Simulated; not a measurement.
**A vibration from a frozen displacement in CsI**

Level of theory: DFT LDA, scalar-relativistic, plane waves, PAW. Cutoff 420 eV, Γ-centred 6×6×6 k-points, Gaussian smearing of 0.05 eV. Spin–orbit coupling is left out, which matters for the heavy elements here. No spin polarisation. Energies are free energies at this smearing, counted from the undisturbed cell; pressure is positive in compression.

The undisturbed cell (as given, not relaxed at this level; it stands at -1.3 GPa; this rock-salt form isn't the usual structure):

```
Cs I
1.0
     0.00000    3.90508    3.90508
     3.90508    0.00000    3.90508
     3.90508    3.90508    0.00000
Cs I
1 1
Direct
  0.00000 0.00000 0.00000
  0.50000 0.50000 0.50000
```

Every I atom is moved by x along the Cartesian unit vector (0.000, 0.000, -1.000); the cell and all other atoms stay fixed. The cell's volume is 119.10 Å³; the moved atoms weigh 126.904 u together and the others 132.905 u. Some rows repeat others by symmetry and weren't run.

| x (Å) | ΔE (meV/cell) | total force on the moved atoms along the move (eV/Å) | pressure (GPa) |
| --- | --- | --- | --- |
| -0.2000 | 12.16 | 0.1293 | -1.1842 |
| -0.1750 | 9.17 | 0.1100 | -1.2067 |
| -0.1500 | 6.65 | 0.0919 | -1.2260 |
| -0.1250 | 4.57 | 0.0749 | -1.2422 |
| -0.1000 | 2.90 | 0.0589 | -1.2553 |
| -0.0750 | 1.62 | 0.0435 | -1.2654 |
| -0.0500 | 0.71 | 0.0287 | -1.2726 |
| -0.0250 | 0.18 | 0.0143 | -1.2769 |
| 0.0000 | 0.00 | 0.0000 | -1.2784 |
| 0.0250 | 0.18 | -0.0143 | -1.2769 |
| 0.0500 | 0.71 | -0.0287 | -1.2726 |
| 0.0750 | 1.62 | -0.0435 | -1.2654 |
| 0.1000 | 2.90 | -0.0589 | -1.2553 |
| 0.1250 | 4.57 | -0.0749 | -1.2422 |
| 0.1500 | 6.65 | -0.0919 | -1.2260 |
| 0.1750 | 9.17 | -0.1100 | -1.2067 |
| 0.2000 | 12.16 | -0.1293 | -1.1842 |

**Question.** What frequency belongs to this motion?

**Answer.** The force constant is k = −dF/dx = 0.572 eV/Å², from the parabola through x = -0.0250, 0 and 0.0250. In every cell the moved atoms swing against the rest, so the mass is μ = m₁m₂/(m₁ + m₂) = 64.918 u, and ν̃ = 521.5 cm⁻¹ × √(|k|/μ) = 49 cm⁻¹, at this cell's pressure of -1.3 GPa. To first order in x, and within 1 %, the force on every atom lies along the move and, within each of the two groups, in proportion to the atom's mass, so this is itself a mode at the zone centre of this cell, taken without macroscopic field (the transverse frequency in a polar insulator).

**Question.** How far does the harmonic law reach?

**Answer.** At x = -0.200 Å, kx²/2 = 11.44 meV against the computed 12.16 meV (+6.3 %): the well is still close to harmonic there.

Timing: 9 of the runs behind this (LDA single point; inputs of 2 atoms) needed 2.1 to 5.5 s of wall time each (median 5.4 s), on one thread (processor not recorded). The program was a development build.
